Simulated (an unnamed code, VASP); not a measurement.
# ScHO2 in VASP and in the unnamed code

INCAR

```
PREC = Accurate
ENCUT = 520
EDIFF = 1E-7
ISMEAR = 0
SIGMA = 0.05
LREAL = False
LASPH = True
NELM = 100
ALGO = Fast
ISIF = 2
LWAVE = False
LCHARG = False
GGA = PE
IVDW = 12
NBANDS = 20
```

KPOINTS

```
regular mesh
0
Gamma
  9 9 9
```

File POSCAR:

```
ScHO2
1.0
    1.6165890435      0.9333381194      4.5309241552
   -1.6165890435      0.9333381194      4.5309241552
    0.0000000000     -1.8666762389      4.5309241552
Sc H O
1 1 2
Direct
   -0.0331058289     -0.0331058289     -0.0331058289
    0.5000000000      0.5000000000      0.5000000000
    0.5897010000      0.5897010000      0.5897010000
    0.4102990000      0.4102990000      0.4102990000
```

Input for the unnamed code:

```yaml
crystal:
  lattice:
    - [1.6165890435, 0.9333381194, 4.5309241552]
    - [-1.6165890435, 0.9333381194, 4.5309241552]
    - [0.0, -1.8666762389, 4.5309241552]
  atoms:
    - { symbol: Sc, position: [-0.0331058289, -0.0331058289, -0.0331058289] }
    - { symbol: H, position: [0.5, 0.5, 0.5] }
    - { symbol: O, position: [0.589701, 0.589701, 0.589701] }
    - { symbol: O, position: [0.410299, 0.410299, 0.410299] }
basis:
  ecutwfc: 420
kpoints:
  mp_grid: { grid: [9, 9, 9] }
hamiltonian:
  xc: pbe
  dispersion: d3bj
scf:
  occupations: { method: gaussian, width: 0.05 }
output:
  forces: true
  stress: true
  eigenvalues: true
```

Alike in both runs: task single point; functional PBE; dispersion D3(BJ); k mesh 9 × 9 × 9; occupations gaussian, width 0.05 eV; no spin polarisation.

|  | VASP | unnamed code |
| --- | --- | --- |
| version | VASP 6.6.1 | unnamed code |
| potentials or method | VASP PAW PBE potentials, release 64 (Sc_sv, H, O) | scalar-relativistic, plane waves, PAW |
| plane-wave cutoff (eV) | 520 | 420 |
| valence electrons in the cell | 24 | 24 |

|  | VASP | unnamed code | unnamed code less VASP |
| --- | --- | --- | --- |
| gap on the k mesh at the Fermi level (eV) | 2.87 | 2.88 | +0.006 |
| least direct gap on the mesh (eV) | 3.48 | 3.49 | +0.011 |
| pressure (GPa) | 3.6 | 2.8 | -0.83 |
| largest component of the traceless stress (GPa) | 18.39 | 18.02 | -0.374 |
| rms of the force components (eV/Å) | 1.910 | 1.892 | -0.0180 |

Atom by atom the forces differ by 0.029 eV/Å (rms over components).

Caveats: an odd mesh through Γ misses points on the zone boundary, where band edges often lie; forces of over 1 eV/Å show positions far from the minimum, so gaps and moduli don't describe the material at rest.

How long it took:

- unnamed code: 6.2 s of wall time on 1 thread (processor not recorded), started by `dft run input.yaml --threads 1 --pin off --max-ram 1228MiB --backend cpu --events-out ev --progress --plain --runs-dir out`.

Each run was timed once on a shared host, so it is rough. A run may also have computed things that aren't shown. The unnamed code was a development build.
